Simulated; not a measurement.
# FePtO2 under changes of volume

One of the cells (12.221 Å³/atom); the others are scaled copies at fixed shape and fractional positions:

```xyz
4
Lattice="2.6124 -1.5060 0.0000 2.6124 1.5060 0.0000 -1.7503 0.0000 6.2125" Properties=species:S:1:pos:R:3 pbc="T T T"
Pt    0.0000    0.0000    0.0000
Fe    1.7373    0.0000    3.1062
O     3.4715    0.0000    4.1685
O     0.0031    0.0000    2.0440
```

The cell comes from a database or a generator and needn't be the stable form of this composition.

| Property | Result |
| --- | --- |
| Program | unnamed code |
| Functional | PBEsol |
| Potentials or basis | all-electron LAPW, scalar-relativistic |
| Cutoff | 423 eV (chosen from the basis error) |
| Basis error allowed | 0.001 eV/atom |
| k mesh | 10 × 10 × 5 |
| Occupations | fermi-dirac, width 0.05 eV |
| Spin | collinear spin, ferromagnetic start |
| Starting moments | [0.0, 3.0, 0.0, 0.0] μB |

| volume (Å³/atom) | energy over the lowest point (meV/atom) | pressure (GPa) | moment (μB per cell) | largest force (eV/Å) |
| --- | --- | --- | --- | --- |
| 11.262 | 0.00 | -19.6 | 1.05 | 1.021 |
| 11.741 | 51.27 | -13.7 | 3.28 | 0.358 |
| 11.981 | 73.11 | -15.4 | 3.54 | 0.503 |
| 12.221 | 97.71 | -17.4 | 3.71 | 0.567 |
| 12.460 | ? | ? | ? | ? |
| 12.700 | 155.21 | -21.1 | 3.96 | 0.588 |

**Question.** What does the run at 12.460 Å³/atom give?

**Answer.** Energy over the lowest point 125.12 meV/atom; pressure -19.3 GPa; moment 3.85 μB per cell; largest force 0.589 eV/Å.

Worked out: A Birch-Murnaghan fit of order 3 (a polynomial in V^(-2/3)) to the other rows has no minimum within the range. It gives 124.06 meV/atom at 12.460 Å³/atom, against the run's 125.12, and -dE/dV = -19.2 GPa, against -19.3. A parabola through the other rows of the moment, of slope -0.0912 μB per Å³/atom there, gives 4.02 μB, against the run's 3.85.

Energies are extrapolated to zero smearing.

Caveats: a cell with one magnetic atom can't hold antiferromagnetic order, which such compounds often take; forces of over 1 eV/Å show positions far from the minimum, so gaps and moduli don't describe the material at rest (some runs).

Timing: 6 timed runs behind this (PBEsol single point; inputs of 4 atoms) took 1.9 to 6.8 min of wall time each (median 2 min), on 4 threads of Arm Neoverse V2. Launch command: `dft run input.yaml --threads 4 --pin off --max-ram 12288MiB --backend cpu --events-out ev --progress --plain --runs-dir out`. The hosts were shared, and the program was a development build.
